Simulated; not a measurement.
The cell is SiGe (F-43m) from a database structure; cell and atoms were relaxed with r2SCAN. It is cubic, F-43m (No. 216); conventional cell a = 5.545 Å, 21.31 Å³ an atom. Around Si lie 4 Ge at 2.40 Å; around Ge lie 4 Si at 2.40 Å.

3 runs of the program on this cell differ in the functional (and in the settings that go with it). Levels are in eV from each run's valence top; v1 is the last filled band, c1 the first empty one.

Run A, mean stress +2.3 GPa (compression positive):
```tsv
point	v5	v3	v1	c1	c2	c3
Γ	-24.30	0.00	0.00	1.65	2.53	2.53
X	-24.30	-7.95	-2.98	0.61	0.92	9.63
U	-24.30	-7.61	-2.54	1.21	4.15	7.35
L	-24.30	-7.23	-1.31	0.88	3.54	3.54
W	-24.30	-7.78	-3.85	4.41	4.43	4.57
```

Run B, mean stress -2.1 GPa (compression positive):
```tsv
point	v5	v3	v1	c1	c2	c3
Γ	-24.43	0.00	0.00	1.45	2.51	2.51
X	-24.42	-7.94	-2.98	0.52	0.82	9.52
U	-24.43	-7.61	-2.54	1.12	4.08	7.30
L	-24.43	-7.26	-1.31	0.76	3.51	3.51
W	-24.43	-7.77	-3.86	4.34	4.35	4.51
```

Run C, mean stress +3.8 GPa (compression positive):
```tsv
point	v5	v3	v1	c1	c2	c3
Γ	-36.57	0.00	0.00	8.72	8.72	8.72
X	-36.56	-11.31	-4.04	6.27	6.44	18.27
U	-36.56	-10.71	-3.42	6.95	10.63	15.17
L	-36.56	-10.08	-1.75	6.95	9.89	9.89
W	-36.56	-11.08	-5.10	10.68	10.84	11.64
```

Problem. Match the runs to LDA, PBE, Hartree-Fock.

Solution. A is PBE, B is LDA, C is Hartree-Fock. In order of the gap: LDA 0.47, PBE 0.57, Hartree-Fock 6.12 eV.

(Simulation; spin polarisation is off.)

The runs are scalar-relativistic, without spin-orbit coupling.

The stress of a hybrid is loosely converged in these runs.

The meshes of the hybrids are coarse, so their gaps aren't converged to the digits shown.

Cost: 5 timed runs behind this (inputs of 2 atoms) needed 2.1 s to 1.8 min of wall time each (median 6.1 s), on 2 threads of Arm Neoverse N1. Of these: LDA single point, 2.1 s; PBE band structure, 2.9 s; PBE relaxation, 6.1 s; r2SCAN relaxation, 12 s. Launch command: `dft run input.yaml --threads 2 --pin off --max-ram 2211MiB --backend cpu --events-out ev --progress --plain --runs-dir out`. Each time covers all that its run computed. The hosts were shared, so the times are rough. The program was a development build.
